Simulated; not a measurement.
# Two states of CrBrO

```
Cr O Br
1.0
     3.84791    0.00000    8.32735
     0.00000    3.21938    0.00000
     3.84791    0.00000   -8.32735
Cr O Br
4 4 4
Cartesian
  0.9620 0.8048 0.8494
  4.8099 0.8048 0.8494
  2.8859 2.4145 -0.8494
  6.7338 2.4145 -0.8494
  0.9620 2.4145 -0.2915
  4.8099 2.4145 -0.2915
  2.8859 0.8048 0.2915
  6.7338 0.8048 0.2915
  4.8099 2.4145 -5.6626
  4.8099 2.4145 2.6648
  2.8859 0.8048 -2.6648
  2.8859 0.8048 5.6626
```

Method: PBE, with U_eff = 5.4 eV on Cr d (all-electron-ortho-atomic projectors); PAW, plane waves to 420 eV, 3×6×3 Γ-centred mesh, fermi-dirac occupations (width 0.1 eV), atoms fixed.

State A: Cr1 up, Cr2 up, Cr3 down, Cr4 down (collinear spin). State B: Cr1 up, Cr2 up, Cr3 up, Cr4 up (collinear spin).

Task: Which state is lower, and how do they differ?

Result: State B is lower by 7.0 meV an atom at zero smearing.

| state | free energy (meV/atom) | largest moment in a small sphere (μB) | net moment (μB/cell) | gap on mesh (eV) | pressure (GPa) | largest force (eV/Å) |
| --- | --- | --- | --- | --- | --- | --- |
| A | 7.0 | 2.51 | 0.00 | 2.15 | 11.2 | 1.54 |
| B | 0.0 | 2.53 | 12.00 | 1.51 | 11.2 | 1.55 |

Origin: a database entry at a rescaled volume. Caveats: an odd or shifted mesh can miss the band edges, so this level's true gap may be smaller; atoms or cell far from equilibrium.

Timing: of two timed runs behind this (inputs of 12 atoms), the shorter took 94 s of wall time and the longer 1.8 min, on 2 threads (processor not recorded). Launch command: `dft run input.yaml --threads 2 --pin off --max-ram 5120MiB --backend cpu --events-out ev --progress --plain --runs-dir out`. The program was a development build.
